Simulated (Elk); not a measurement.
# Where the states of Cl lie

```xyz
4
Lattice="3.2642 -2.0575 0.0000 3.2642 2.0575 0.0000 0.0000 0.0000 8.4024" Properties=species:S:1:pos:R:3 pbc="T T T"
Cl    3.2642   -1.5862    5.0814
Cl    3.2642    1.5862    3.3210
Cl    3.2642   -0.4713    0.8802
Cl    3.2642    0.4713    7.5222
```

Structure from Materials Project entry mp-22848 (possibly hypothetical), not relaxed further.

The calculation used Elk 11.2.3 with local patches, DFT, PBE, all-electron APW+lo, Dirac cores, scalar-relativistic bands.

Settings: a Γ-centred 8×8×4 k mesh, Fermi–Dirac smearing of 0.0272 eV, R·Kmax = 8 on the mean sphere radius, lmax = 10, no spin polarisation; Elk's stock basis has no local orbital for empty d or f shells, so empty levels can lie too high; no run of a second program bears this one out, and levels, gaps and moments can depend on Elk's basis and start.

**Question.** Which of the resolved shells contributes most in the top eV of the valence band?

**Answer.** Cl p, with 54 % of all states there; Cl d follows with 0 %.

**Question.** Tabulate the density of states.

**Answer.** States per eV and cell, averaged over 0.6 eV, from -12.5 to 7.0 eV, with energies (bin centres) from the valence-band top; empty bins are left out. The partial columns, the largest 3 alone, are parts inside the muffin-tin spheres by angular momentum, or the part between the spheres (interstitial), summed over atoms of an element.
| E (eV) | total | interstitial | Cl p | Cl s |
| --- | --- | --- | --- | --- |
| -12.3 | 4.70 | 1.43 | 0.07 | 3.19 |
| -11.7 | 0.16 | 0.05 | 0.00 | 0.11 |
| -6.0 | 0.49 | 0.23 | 0.24 | 0.02 |
| -5.4 | 4.09 | 1.84 | 2.04 | 0.18 |
| -4.8 | 2.25 | 0.95 | 1.15 | 0.12 |
| -4.2 | 0.26 | 0.13 | 0.12 | 0.01 |
| -3.6 | 4.27 | 2.30 | 1.91 | 0.02 |
| -3.1 | 6.25 | 3.15 | 3.03 | 0.02 |
| -2.5 | 3.14 | 1.52 | 1.59 | 0.01 |
| -1.3 | 0.45 | 0.22 | 0.22 | 0.00 |
| -0.7 | 6.64 | 3.10 | 3.48 | 0.03 |
| -0.2 | 6.71 | 2.95 | 3.73 | 0.01 |
| 0.4 | 0.04 | 0.02 | 0.02 | 0.00 |
| 2.1 | 0.58 | 0.24 | 0.29 | 0.04 |
| 2.7 | 4.96 | 1.94 | 2.63 | 0.23 |
| 3.3 | 1.38 | 0.52 | 0.76 | 0.04 |
| 6.8 | 0.12 | 0.10 | 0.01 | 0.01 |

The Elk run behind this (4 atoms in its input) took 11 min (wall time) on one thread (processor not recorded).
